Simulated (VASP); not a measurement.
# InAs (P6_3mc) in VASP: a series of runs

The runs below take InAs through band structure, with PBE.

Program: VASP 6.6.1. These are calculated values, not measurements. Logs are shortened: lines on timing, memory, paths and dates and some standing lists are left out, and cuts for length are marked.

**1. Starting point**

Symmetry: P6_3mc, No. 186, hexagonal system. Conventional cell: a = 4.311 Å, b = 4.311 Å, c = 7.089 Å, α = 90.00°, β = 90.00°, γ = 120.00°. In (site symmetry 3m) is surrounded by 4 As at 2.64 to 2.65 Å. As (site symmetry 3m) is surrounded by 4 In at 2.64 to 2.65 Å.

Measurements of this composition are mostly on another form, of space group No. 216.

**2. Band structure, PBE**

POSCAR reads:

```
InAs
1.0
    4.3113997005      0.0000000000      0.0000000000
   -2.1556998503      3.7337816665      0.0000000000
    0.0000000000      0.0000000000      7.0887855800
In As
2 2
Direct
    0.3333333333      0.6666666667      0.0005881400
    0.6666666667      0.3333333333      0.5005881400
    0.3333333333      0.6666666667      0.3749118600
    0.6666666667      0.3333333333      0.8749118600
```

INCAR.step1 reads:

```
SYSTEM = InAs
  PREC = Accurate
  ENCUT = 500
  EDIFF = 1E-7
  ISMEAR = -1
  SIGMA = 0.05
  LREAL = .False.
  LASPH = .True.
  NELM = 80
  ALGO = Normal
  ISIF = 2
  LWAVE = .False.
  LCHARG = .True.
  GGA = PE
  NBANDS = 16
```

KPOINTS.step1 reads:

```
Automatic mesh
0
Gamma
  7 7 4
  0 0 0
```

INCAR.step2 reads:

```
SYSTEM = InAs
  PREC = Accurate
  ENCUT = 500
  EDIFF = 1E-7
  ISMEAR = 0
  SIGMA = 0.05
  LREAL = .False.
  LASPH = .True.
  NELM = 80
  ALGO = Normal
  ISIF = 2
  LWAVE = .False.
  LCHARG = .False.
  GGA = PE
  NBANDS = 16
  ICHARG = 11
```

KPOINTS.step2 reads:

```
path GMKGALHA,LM,KH
20
line-mode
reciprocal
 0.0000000000  0.0000000000  0.0000000000  G
 0.5000000000  0.0000000000  0.0000000000  M

 0.5000000000  0.0000000000  0.0000000000  M
 0.3333333333  0.3333333333  0.0000000000  K

 0.3333333333  0.3333333333  0.0000000000  K
 0.0000000000  0.0000000000  0.0000000000  G

 0.0000000000  0.0000000000  0.0000000000  G
 0.0000000000  0.0000000000  0.5000000000  A

 0.0000000000  0.0000000000  0.5000000000  A
 0.5000000000  0.0000000000  0.5000000000  L

 0.5000000000  0.0000000000  0.5000000000  L
 0.3333333333  0.3333333333  0.5000000000  H

 0.3333333333  0.3333333333  0.5000000000  H
 0.0000000000  0.0000000000  0.5000000000  A

 0.5000000000  0.0000000000  0.5000000000  L
 0.5000000000  0.0000000000  0.0000000000  M

 0.3333333333  0.3333333333  0.0000000000  K
 0.3333333333  0.3333333333  0.5000000000  H
```

Potentials or basis: VASP PAW PBE potentials, release 64 (In, As).

Command:

```console
$ cat potpaw_PBE.64/In/POTCAR potpaw_PBE.64/As/POTCAR > POTCAR
$ cp INCAR.step1 INCAR
$ cp KPOINTS.step1 KPOINTS
$ mpirun -np 1 vasp_std > vasp.out
$ cp INCAR.step2 INCAR
$ cp KPOINTS.step2 KPOINTS
$ mpirun -np 1 vasp_std > vasp.out
```

OUTCAR:

```text
SYSTEM = InAs
   PREC = Accurate
   ENCUT = 500
   EDIFF = 1E-7
   ISMEAR = 0
   LREAL = .False.
   LASPH = .True.
   NELM = 80
   ISIF = 2
   GGA = PE
   ICHARG = 11

 ion  position               nearest neighbor table
   1  0.333  0.667  0.001-   4 2.64   4 2.64   4 2.64   3 2.65
   2  0.667  0.333  0.501-   3 2.64   3 2.64   3 2.64   4 2.65
   3  0.333  0.667  0.375-   2 2.64   2 2.64   2 2.64   1 2.65
   4  0.667  0.333  0.875-   1 2.64   1 2.64   1 2.64   2 2.65

  LATTYP: Found a hexagonal cell.
 ALAT       =     4.3113997005
 C/A-ratio  =     1.6441958697

  Lattice vectors:

 A1 = (   4.3113997005,   0.0000000000,   0.0000000000)
 A2 = (  -2.1556998503,   3.7337816665,   0.0000000000)
 A3 = (   0.0000000000,   0.0000000000,   7.0887855800)

Analysis of symmetry for initial positions (statically):
=====================================================================
 Subroutine PRICEL returns:
 Original cell was already a primitive cell.

 Routine SETGRP: Setting up the symmetry group for a
 hexagonal supercell.

 Subroutine GETGRP returns: Found 12 space group operations
 (whereof  6 operations were pure point group operations)
 out of a pool of 24 trial point group operations.

The static configuration has the point symmetry C_3v.
 The point group associated with its full space group is C_6v.

Analysis of symmetry for dynamics (positions and initial velocities):
=====================================================================
 Subroutine PRICEL returns:
 Original cell was already a primitive cell.

 Routine SETGRP: Setting up the symmetry group for a
 hexagonal supercell.

 Subroutine GETGRP returns: Found 12 space group operations
 (whereof  6 operations were pure point group operations)
 out of a pool of 24 trial point group operations.

The dynamic configuration has the point symmetry C_3v.
 The point group associated with its full space group is C_6v.

 Subroutine INISYM returns: Found 12 space group operations
 (whereof  6 operations are pure point group operations),
 and found     1 'primitive' translations

----------------------------------------------------------------------------------------

                                     Primitive cell

  volume of cell :     114.1140

  direct lattice vectors                    reciprocal lattice vectors
     4.311399700  0.000000000  0.000000000     0.231943236  0.133912490  0.000000000
    -2.155699850  3.733781667  0.000000000     0.000000000  0.267824980  0.000000000
     0.000000000  0.000000000  7.088785580     0.000000000  0.000000000  0.141067887

  length of vectors
     4.311399700  4.311399701  7.088785580     0.267824980  0.267824980  0.141067887

  position of ions in fractional coordinates (direct lattice)
     0.333333333  0.666666667  0.000588140
     0.666666667  0.333333333  0.500588140
     0.333333333  0.666666667  0.374911860
     0.666666667  0.333333333  0.874911860

  ion indices of the primitive-cell ions
   primitive index   ion index
                 1           1
                 2           2
                 3           3
                 4           4

----------------------------------------------------------------------------------------

 KPOINTS: path GMKGALHA,LM,KH

Interpolating k-points between supplied coordinates.

 Line segments in fractional coordinates (reciprocal lattice):
    0.000000  0.000000  0.000000  ...  0.500000  0.000000  0.000000
    0.500000  0.000000  0.000000  ...  0.333333  0.333333  0.000000
    0.333333  0.333333  0.000000  ...  0.000000  0.000000  0.000000
    0.000000  0.000000  0.000000  ...  0.000000  0.000000  0.500000
    0.000000  0.000000  0.500000  ...  0.500000  0.000000  0.500000
    0.500000  0.000000  0.500000  ...  0.333333  0.333333  0.500000
    0.333333  0.333333  0.500000  ...  0.000000  0.000000  0.500000
    0.500000  0.000000  0.500000  ...  0.500000  0.000000  0.000000
    0.333333  0.333333  0.000000  ...  0.333333  0.333333  0.500000

 Generated    20 points on each line segment, for a total of    180 k-points:

 Following reciprocal coordinates:
            Coordinates               Weight
  0.000000  0.000000  0.000000      0.005556
  0.026316  0.000000  0.000000      0.005556
  0.052632  0.000000  0.000000      0.005556
  0.078947  0.000000  0.000000      0.005556
  0.105263  0.000000  0.000000      0.005556
  0.131579  0.000000  0.000000      0.005556
[... 16 lines left out ...]
  0.482456  0.035088  0.000000      0.005556
  0.473684  0.052632  0.000000      0.005556
 [... further k-points ...]
   k-points           NKPTS =    180   k-points in BZ     NKDIM =    180   number of bands    NBANDS=     16
   number of dos      NEDOS =    301   number of ions     NIONS =      4
   total plane-waves  NPLWV =  55296
   dimension x,y,z NGX =    32 NGY =   32 NGZ =   54
   dimension x,y,z NGXF=    64 NGYF=   64 NGZF=  108
   ions per type =               2   2
   NGX,Y,Z   is equivalent  to a cutoff of  12.34, 12.34, 12.66 a.u.
   NGXF,Y,Z  is equivalent  to a cutoff of  24.68, 24.68, 25.33 a.u.
 SYSTEM =  InAs
   PREC   = accura    normal or accurate (medium, high low for compatibility)
   ISTART =      0    job   : 0-new  1-cont  2-samecut
   ICHARG =     11    charge: 1-file 2-atom 10-const
   ISPIN  =      1    spin polarized calculation?
   LNONCOLLINEAR =      F non collinear calculations
   LSORBIT =      F    spin-orbit coupling
   LASPH  =      T    aspherical Exc in radial PAW
   ENCUT  =  500.0 eV  36.75 Ry    6.06 a.u.   7.86  7.86 12.92*2*pi/ulx,y,z
   NELM   =     80;   NELMIN=  2; NELMDL=  0     # of ELM steps
   EDIFF  = 0.1E-06   stopping-criterion for ELM
   LREAL  =      F    real-space projection
   EDIFFG = 0.1E-05   stopping-criterion for IOM
   NSW    =      0    number of steps for IOM
   IBRION =     -1    ionic relax: 0-MD 1-quasi-New 2-CG
   NFREE  =      0    steps in history (QN), initial steepest desc. (CG)
   ISIF   =      2    stress and relaxation
   ISYM   =      2    0-nonsym 1-usesym 2-fastsym
   POTIM  = 0.5000    time-step for ionic-motion
   TEBEG  =    0.0;   TEEND  =   0.0 temperature during run
   PSTRESS=    0.0 pullay stress
   NELECT =      16.0000    total number of electrons
   NUPDOWN=      -1.0000    fix difference up-down
   EMIN   =  10.00;   EMAX   =-10.00  energy-range for DOS
   EFERMI =   0.00;   METHOD = LEGACY
   ISMEAR =     0;   SIGMA  =   0.05  broadening in eV -4-tet -1-fermi 0-gaus
   EFERMI_NEDOS =   21; number of points for ismear=-14 and -15
   IALGO  =     38    algorithm
   IMIX   =      4    mixing-type and parameters
     AMIX     =   0.40;   BMIX     =  1.00
     AMIX_MAG =   1.60;   BMIX_MAG =  1.00
  volume/ion in A,a.u.               =      28.53       192.52
  Fermi-wavevector in a.u.,A,eV,Ry     =   0.850489  1.607190  9.841513  0.723331
  Thomas-Fermi vector in A             =   1.966474
   LORBIT       =      0    0 simple, 1 ext, 2 COOP (PROOUT), +10 PAW based schemes
   GGA     = PE    functional components
   LHFCALC =     F    Hartree Fock is set to
   AEXX    =    0.0000 exact exchange contribution
   IVDW    =     0    specifies the selected vdW correction
   LEPSILON=     F    determine dielectric tensor
   LRPA    =     F    only Hartree local field effects (RPA)
 non-spin polarized calculation
 Gauss-broadening in eV      SIGMA  =   0.05
  energy-cutoff  :      500.00
  volume of cell :      114.11
 maximum number of plane-waves:      2936
 NGX is ok and might be reduce to    32

 number of electron      16.0000002 magnetization

 Free energy of the ion-electron system (eV)
  ---------------------------------------------------
  ext. energy  EPLUGINS =         0.00000000
  ---------------------------------------------------
  free energy    TOTEN  =       -14.13945157 eV

  energy without entropy =      -14.13739192  energy(sigma->0) =      -14.13842175

 E-fermi :   3.1066     XC(G=0):  -8.7260

 val. band max:        3.0972271302   @ k =   0.0000   0.0000   0.0263
 cond. band min:       3.2571841141   @ k =   0.0000   0.0000   0.0526
 fundamental gap:      0.1599569839
 Fermi energy:         3.1066302295

 k-point     1 :       0.0000    0.0000    0.0000
  band No.  band energies     occupation
      1      -8.6127      2.00000
      2      -7.4096      2.00000
      3      -2.5428      2.00000
      4       2.0836      2.00000
      5       2.0836      2.00000
      6       2.7873      2.00000
[... 8 lines left out ...]
     15       8.3862      0.00000
     16      10.2501      0.00000

 k-point     2 :       0.0263    0.0000    0.0000
  band No.  band energies     occupation
      1      -8.6074      2.00000
      2      -7.4056      2.00000
      3      -2.5398      2.00000
      4       2.0101      2.00000
      5       2.0711      2.00000
      6       2.5970      2.00000
[... 8 lines left out ...]
     15       8.4087      0.00000
     16      10.2915      0.00000

 k-point     3 :       0.0526    0.0000    0.0000
  band No.  band energies     occupation
      1      -8.5915      2.00000
      2      -7.3938      2.00000
      3      -2.5309      2.00000
      4       1.8199      2.00000
      5       2.0345      2.00000
      6       2.2966      2.00000
[... 8 lines left out ...]
     15       8.4754      0.00000
     16      10.3265      0.00000

 k-point     4 :       0.0789    0.0000    0.0000
  band No.  band energies     occupation
      1      -8.5651      2.00000
      2      -7.3745      2.00000
      3      -2.5167      2.00000
      4       1.5650      2.00000
      5       1.9766      2.00000
      6       1.9810      2.00000
[... 8 lines left out ...]
     15       8.5836      0.00000
     16      10.1166      0.00000
[... 324 lines left out ...]
 k-point    22 :       0.4912    0.0175    0.0000
  band No.  band energies     occupation
      1      -7.4250      2.00000
      2      -6.9168      2.00000
      3      -2.6383      2.00000
      4      -1.8800      2.00000
      5      -0.2640      2.00000
      6       0.8376      2.00000
[... 8 lines left out ...]
     15      10.2936      0.00000
     16      11.3188      0.00000

 k-point    23 :       0.4825    0.0351    0.0000
  band No.  band energies     occupation
      1      -7.4209      2.00000
      2      -6.9165      2.00000
      3      -2.6340      2.00000
      4      -1.8810      2.00000
      5      -0.2614      2.00000
      6       0.8076      2.00000
[... 8 lines left out ...]
     15      10.2850      0.00000
     16      11.3387      0.00000

 k-point    24 :       0.4737    0.0526    0.0000
  band No.  band energies     occupation
      1      -7.4142      2.00000
      2      -6.9160      2.00000
      3      -2.6269      2.00000
      4      -1.8827      2.00000
      5      -0.2575      2.00000
      6       0.7604      2.00000
[... 8 lines left out ...]
     15      10.2706      0.00000
     16      11.3658      0.00000

 [... further k-points ...]

------------------------ aborting loop because EDIFF is reached ----------------------------------------

  FORCE on cell =-STRESS in cart. coord.  units (eV):
  Direction    XX          YY          ZZ          XY          YZ          ZX
  --------------------------------------------------------------------------------------
  -------------------------------------------------------------------------------------
  Total        5.0557201      5.0557201      2.8977568     -0.0000000      0.0000000      0.0000000
  in kB       70.9830338     70.9830338     40.6849210     -0.0000000      0.0000000      0.0000000
  external PRESSURE =      60.8836628 kB  Pullay stress =       0.0000000 kB

 VOLUME and BASIS-vectors are now :
 -----------------------------------------------------------------------------
  energy-cutoff  :      500.00
  volume of cell :      114.11
      direct lattice vectors                 reciprocal lattice vectors
     4.311399700  0.000000000  0.000000000     0.231943236  0.133912490  0.000000000
    -2.155699850  3.733781667  0.000000000     0.000000000  0.267824980  0.000000000
     0.000000000  0.000000000  7.088785580     0.000000000  0.000000000  0.141067887

 POSITION                                       TOTAL-FORCE (eV/Angst)
 -----------------------------------------------------------------------------------
     -0.00000      2.48919      0.00417        -0.000000     -0.000000      0.246837
      2.15570      1.24459      3.54856         0.000000      0.000000      0.246837
     -0.00000      2.48919      2.65767         0.000000     -0.000000     -0.246837
      2.15570      1.24459      6.20206        -0.000000      0.000000     -0.246837
 -----------------------------------------------------------------------------------
    total drift:                               -0.000000      0.000000     -0.074805

  FREE ENERGIE OF THE ION-ELECTRON SYSTEM (eV)
  ---------------------------------------------------
  free  energy   TOTEN  =       -14.1394515725 eV

  energy  without entropy=      -14.1373919179  energy(sigma->0) =      -14.13842175
```

Run time: 85 s. Hardware: 1 thread of Intel Xeon 6975P-C (Granite Rapids), shared host; peak memory 0.44 GiB.

Results:

- Band gap along the path: none (metal or under the smearing width)

Levels at the corners of the path, in eV from the Fermi level:
```tsv
point	band 5	band 6	band 7	band 8	band 9	band 10	band 11	band 12
Γ	-1.03	-0.32	-0.12	-0.02	-0.02	0.69	3.76	3.76
M	-3.38	-2.26	-1.92	-1.01	1.63	2.04	3.60	4.62
M	-3.38	-2.26	-1.92	-1.01	1.63	2.04	3.60	4.62
K	-3.71	-2.49	-2.49	-2.27	2.55	4.02	4.02	5.88
K	-3.71	-2.49	-2.49	-2.27	2.55	4.02	4.02	5.88
Γ	-1.03	-0.32	-0.12	-0.02	-0.02	0.69	3.76	3.76
Γ	-1.03	-0.32	-0.12	-0.02	-0.02	0.69	3.76	3.76
A	-0.58	-0.58	-0.58	-0.58	1.22	1.22	4.39	4.39
A	-0.58	-0.58	-0.58	-0.58	1.22	1.22	4.39	4.39
L	-1.82	-1.82	-1.73	-1.73	1.39	1.39	3.14	3.14
L	-1.82	-1.82	-1.73	-1.73	1.39	1.39	3.14	3.14
H	-3.12	-3.12	-1.45	-1.45	2.11	2.11	4.56	4.56
H	-3.12	-3.12	-1.45	-1.45	2.11	2.11	4.56	4.56
A	-0.58	-0.58	-0.58	-0.58	1.22	1.22	4.39	4.39
L	-1.82	-1.82	-1.73	-1.73	1.39	1.39	3.14	3.14
M	-3.38	-2.26	-1.92	-1.01	1.63	2.04	3.60	4.62
K	-3.71	-2.49	-2.49	-2.27	2.55	4.02	4.02	5.88
H	-3.12	-3.12	-1.45	-1.45	2.11	2.11	4.56	4.56
```

Caveat: the log is that of the step along the path at fixed density, whose energy, stress, charges and moments have no meaning; spin-orbit coupling is left out, which moves the levels of the heavy elements; this crystal is a semiconductor, whose small gap the functional closes, so the metal is an error of the method.

**3. Band structure, PBE**

INCAR reads:

```
PREC = Accurate
ENCUT = 520
EDIFF = 1E-6
ISMEAR = -1
SIGMA = 0.05
LREAL = False
LASPH = True
NELM = 100
ALGO = Normal
ISIF = 2
LWAVE = False
LCHARG = False
GGA = PE
NBANDS = 26
```

KPOINTS reads:

```
regular mesh
0
Gamma
  7 7 4
```

POSCAR is that of step 2.

KPOINTS_OPT reads:

```
path GMKGALHA,LM,KH
15
line-mode
reciprocal
 0.0000000000  0.0000000000  0.0000000000  G
 0.5000000000  0.0000000000  0.0000000000  M

 0.5000000000  0.0000000000  0.0000000000  M
 0.3333333333  0.3333333333  0.0000000000  K

 0.3333333333  0.3333333333  0.0000000000  K
 0.0000000000  0.0000000000  0.0000000000  G

 0.0000000000  0.0000000000  0.0000000000  G
 0.0000000000  0.0000000000  0.5000000000  A

 0.0000000000  0.0000000000  0.5000000000  A
 0.5000000000  0.0000000000  0.5000000000  L

 0.5000000000  0.0000000000  0.5000000000  L
 0.3333333333  0.3333333333  0.5000000000  H

 0.3333333333  0.3333333333  0.5000000000  H
 0.0000000000  0.0000000000  0.5000000000  A

 0.5000000000  0.0000000000  0.5000000000  L
 0.5000000000  0.0000000000  0.0000000000  M

 0.3333333333  0.3333333333  0.0000000000  K
 0.3333333333  0.3333333333  0.5000000000  H
```

Potentials or basis: VASP PAW PBE potentials, release 64 (In_d, As).

Command:

```console
$ cat potpaw_PBE.64/In_d/POTCAR potpaw_PBE.64/As/POTCAR > POTCAR
$ mpirun -np 1 vasp_std > vasp.out
```

Wall time 1.8 min (1 thread of Intel Xeon 6975P-C (Granite Rapids), shared host); peak memory 0.28 GiB.

It converged, with:

```
Free energy             : -15.3715 eV
Pressure                : 2.0 GPa
Largest force           : 0.009 eV/Å
Band gap along the path : none (metal or under the smearing width)
```

Forces in eV/Å, atoms in the order of the input:
```
In   0.000  0.000  0.009
In   0.000  0.000  0.009
As   0.000  0.000 -0.009
As   0.000  0.000 -0.009
```

Levels at the corners of the path, in eV from the Fermi level:
| point | band 14 | band 15 | band 16 | band 17 | band 18 | band 19 | band 20 | band 21 | band 22 | band 23 |
| --- | --- | --- | --- | --- | --- | --- | --- | --- | --- | --- |
| Γ | -1.03 | -1.03 | -0.37 | -0.12 | -0.02 | -0.02 | 0.65 | 3.72 | 3.72 | 4.01 |
| M | -5.01 | -3.39 | -2.27 | -1.91 | -1.01 | 1.60 | 2.00 | 3.58 | 4.59 | 5.26 |
| M | -5.01 | -3.39 | -2.27 | -1.91 | -1.01 | 1.60 | 2.00 | 3.58 | 4.59 | 5.26 |
| K | -5.36 | -3.72 | -2.49 | -2.49 | -2.27 | 2.53 | 3.98 | 3.98 | 5.84 | 5.84 |
| K | -5.36 | -3.72 | -2.49 | -2.49 | -2.27 | 2.53 | 3.98 | 3.98 | 5.84 | 5.84 |
| Γ | -1.03 | -1.03 | -0.37 | -0.12 | -0.02 | -0.02 | 0.65 | 3.72 | 3.72 | 4.01 |
| Γ | -1.03 | -1.03 | -0.37 | -0.12 | -0.02 | -0.02 | 0.65 | 3.72 | 3.72 | 4.01 |
| A | -3.74 | -0.58 | -0.58 | -0.58 | -0.58 | 1.18 | 1.18 | 4.35 | 4.35 | 4.35 |
| A | -3.74 | -0.58 | -0.58 | -0.58 | -0.58 | 1.18 | 1.18 | 4.35 | 4.35 | 4.35 |
| L | -5.69 | -1.83 | -1.83 | -1.73 | -1.73 | 1.36 | 1.36 | 3.11 | 3.11 | 6.40 |
| L | -5.69 | -1.83 | -1.83 | -1.73 | -1.73 | 1.36 | 1.36 | 3.11 | 3.11 | 6.40 |
| H | -5.68 | -3.12 | -3.12 | -1.45 | -1.45 | 2.07 | 2.07 | 4.55 | 4.55 | 5.43 |
| H | -5.68 | -3.12 | -3.12 | -1.45 | -1.45 | 2.07 | 2.07 | 4.55 | 4.55 | 5.43 |
| A | -3.74 | -0.58 | -0.58 | -0.58 | -0.58 | 1.18 | 1.18 | 4.35 | 4.35 | 4.35 |
| L | -5.69 | -1.83 | -1.83 | -1.73 | -1.73 | 1.36 | 1.36 | 3.11 | 3.11 | 6.40 |
| M | -5.01 | -3.39 | -2.27 | -1.91 | -1.01 | 1.60 | 2.00 | 3.58 | 4.59 | 5.26 |
| K | -5.36 | -3.72 | -2.49 | -2.49 | -2.27 | 2.53 | 3.98 | 3.98 | 5.84 | 5.84 |
| H | -5.68 | -3.12 | -3.12 | -1.45 | -1.45 | 2.07 | 2.07 | 4.55 | 4.55 | 5.43 |

Caveat: spin-orbit coupling is left out, which moves the levels of the heavy elements; this crystal is a semiconductor, whose small gap the functional closes, so the metal is an error of the method.
